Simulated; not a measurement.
The system is MgZnO2.

```xyz
4
Lattice="3.3057 0.0000 0.0000 -1.6529 2.8628 0.0000 0.0000 0.0000 5.2091" Properties=species:S:1:pos:R:3 pbc="T T T"
Zn    1.6529    0.9543    0.0166
Mg    0.0000    1.9085    2.5876
O     1.6529    0.9543    2.0281
O     0.0000    1.9085    4.5982
```

The cell comes from a database or a generator and needn't be the stable form of this composition.

Base run:

| Property | Result |
| --- | --- |
| Program | unnamed code |
| Functional | HSE06 |
| Potentials or basis | built-in PAW |
| Cutoff | 420 eV (not typed: the program's choice for these potentials) |
| k mesh | 6 × 6 × 4 |
| Occupations | fermi-dirac, width 0.05 eV |
| Spin | no spin polarisation |

Its results: band gap on the k mesh 3.40 eV, direct; pressure -4.7 GPa; largest force 0.091 eV/Å.

Problem. The run is repeated on the same cell with these changes: functional from HSE06 to PBE0. What comes out?

Solution. Band gap on the k mesh 4.09 eV, direct; pressure -4.8 GPa; largest force 0.099 eV/Å.

Caveats: the PAW data sets come from PBE, with cores solved anew for the run's functional, which leaves a small shift of forces and pressure; the thresholds are loose for stress.

Wall-clock times with 4 atoms in the input: PBE0 band structure, 43 s; HSE06 band structure, 47 s. They ran on one NVIDIA H100 GPU, with 2 threads of AMD EPYC 7R13 (Zen 3). This isn't a like-for-like benchmark. The hosts were shared with other jobs. The program was a development build.
